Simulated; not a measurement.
# LaI under changes of volume

One of the cells (32.463 Å³/atom); the others are scaled copies at fixed shape and fractional positions:

```
La I
1.0
     3.92920    0.00000    0.00000
    -1.96460    3.40279    0.00000
     0.00000    0.00000    9.71200
La I
2 2
Direct
  0.00000 0.00000 0.50000
  0.00000 0.00000 0.00000
  0.66667 0.33333 0.75000
  0.33333 0.66667 0.25000
```

- Program: an electronic-structure code
- Functional: PBE
- Potentials or basis: built-in PAW
- Cutoff: 420 eV (not typed: the program's choice for these potentials)
- k mesh: 8 × 8 × 3
- Occupations: fermi-dirac, width 0.05 eV
- Spin: no spin polarisation

| volume (Å³/atom) | energy over the lowest point (meV/atom) | pressure (GPa) |
| --- | --- | --- |
| 30.515 | 34.89 | 4.5 |
| 31.164 | 19.44 | 3.2 |
| 31.814 | 8.82 | 2.1 |
| 32.463 | ? | ? |
| 33.112 | 0.00 | 0.2 |
| 33.761 | 0.91 | -0.6 |
| 34.411 | 4.87 | -1.3 |

Task: What does the run at 32.463 Å³/atom give?

Result: Energy over the lowest point 2.49 meV/atom; pressure 1.1 GPa.

Worked out: A Birch-Murnaghan fit of order 3 (a polynomial in V^(-2/3)) to the other rows has its minimum at 33.25 Å³/atom with B0 = V·E''(V) = 42 GPa and B' = 4.9 at fixed shape and positions, which overstates the stiffness. It gives 2.50 meV/atom at 32.463 Å³/atom, against the run's 2.49, and -dE/dV = 1.1 GPa, against 1.1.

Energies are extrapolated to zero smearing.

Cost: 7 timed runs behind this (PBE single point; inputs of 4 atoms) needed 4.7 to 6.1 s of wall time each (median 5.3 s), on 2 threads of Intel Xeon Platinum 8259CL (Skylake/Cascade Lake). Launch command: `dft run input.yaml --threads 2 --pin off --max-ram 5120MiB --backend cpu --events-out ev --progress --plain --runs-dir out`. The hosts were shared with other jobs. The program was a development build.
